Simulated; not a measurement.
## Zone-centre modes in GaSb

Level of theory: DFT PBE, scalar-relativistic, plane waves, PAW. The runs took a 420 eV cutoff, a Γ-centred 12×12×4 mesh and Gaussian smearing (0.15 eV). No spin polarisation.

The starting cell (relaxed at this level; this wurtzite form isn't the usual structure):

```xyz
8
Lattice="4.3798 0.0000 0.0000 -2.1899 3.7930 0.0000 0.0000 0.0000 14.4324" Properties=species:S:1:pos:R:3 pbc="T T T"
Ga    2.1899    1.2643    3.6107
Ga    2.1899    1.2643   10.8269
Ga    0.0000    2.5287    0.0026
Ga    0.0000    2.5287    7.2188
Sb    2.1899    1.2643    6.3109
Sb    2.1899    1.2643   13.5271
Sb    0.0000    2.5287    2.7028
Sb    0.0000    2.5287    9.9190
```

Harmonic modes by finite displacements of 0.02 Å, without the LO–TO term. The cell doubles the primitive one, so its zone centre also holds the primitive cell's point q = (0, 0, 1/2).

(1) At this geometry, is the structure stable against these modes?

(2) List the wavenumbers in cm⁻¹.

## Answers

(1) Yes: no mode is imaginary beyond 10 cm⁻¹, and only the three translations lie near zero.

(2) 0, 0, 0, 36, 36, 36, 36, 39, 39, 95, 95, 146, 188, 200, 200, 204, 204, 204, 204, 207, 207, 210, 211, 211.

Cost: 1 run of about 24 core-minutes, on Intel Xeon Processor @ 2.70GHz (shared hosts).